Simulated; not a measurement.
Set up this calculation, as the native input.

| Item | Value |
| --- | --- |
| Task | band structure |
| Functional | PBEsol |
| Potentials or basis | all-electron LAPW, non-relativistic |
| Cutoff | 223 eV (chosen from the basis error) |
| Basis error allowed | 0.002 eV/atom |
| k mesh | 8 × 8 × 4 |
| Occupations | fermi-dirac, width 0.05 eV |
| Spin | no spin polarisation |

The system is HfTe2.

```
Hf Te
1.0
     3.99240    0.00000    0.00000
    -1.99620    3.45752    0.00000
     0.00000    0.00000    7.03236
Hf Te
1 2
Direct
  0.00000 0.00000 0.00000
  0.66667 0.33333 0.75270
  0.33333 0.66667 0.24730
```

The cell is a database's computed one.

One way to write it, as run:

input.yaml

```yaml
crystal:
  lattice:
    - [3.9924001523, 0.0, 0.0]
    - [-1.9962000762, 3.457519954, 0.0]
    - [0.0, 0.0, 7.03236271]
  atoms:
    - { symbol: Hf, position: [0.0, 0.0, 0.0] }
    - { symbol: Te, position: [0.6666666667, 0.3333333333, 0.75269935] }
    - { symbol: Te, position: [0.3333333333, 0.6666666667, 0.24730065] }
kpoints:
  mp_grid: { grid: [8, 8, 4] }
  band_path:
    path:
      - [0.0, 0.0, 0.0]
      - [0.5, 0.0, 0.0]
      - [0.3333333333, 0.3333333333, 0.0]
      - [0.0, 0.0, 0.0]
      - [0.0, 0.0, 0.5]
      - [0.5, 0.0, 0.5]
      - [0.3333333333, 0.3333333333, 0.5]
      - [0.0, 0.0, 0.5]
    npoints: 12
scf:
  occupations: { method: fermi_dirac, width: 0.05 }
hamiltonian:
  xc: pbesol
  pseudopotentials:
    kind: all_electron
    lapw: { basis_error: 0.002 }
    relativity: none
output:
  forces: true
  stress: true
  eigenvalues: true
```

Potentials or basis: all-electron LAPW, non-relativistic.

Launch:

```bash
$ dft run input.yaml --threads 2 --pin off --max-ram 8192MiB --backend cpu --events-out ev --progress --plain --runs-dir out
```

It gave:

| Quantity | Value |
| --- | --- |
| Pressure | -0.5 GPa |
| Largest force | 0.366 eV/Å |
| Band gap along the path | none (metal or under the smearing width) |

Caveat: relativity is left out, which matters for the heavier elements; spin-orbit coupling is left out, which moves the levels of the heavy elements; this functional lacks dispersion, which binds the layers, so the pressure and a relaxed spacing across them are unreliable.

Wall time 47 s on 2 threads of Intel(R) Xeon(R) Processor @ 2.50GHz (Skylake/Cascade Lake) (shared host), peak memory 0.47 GiB.
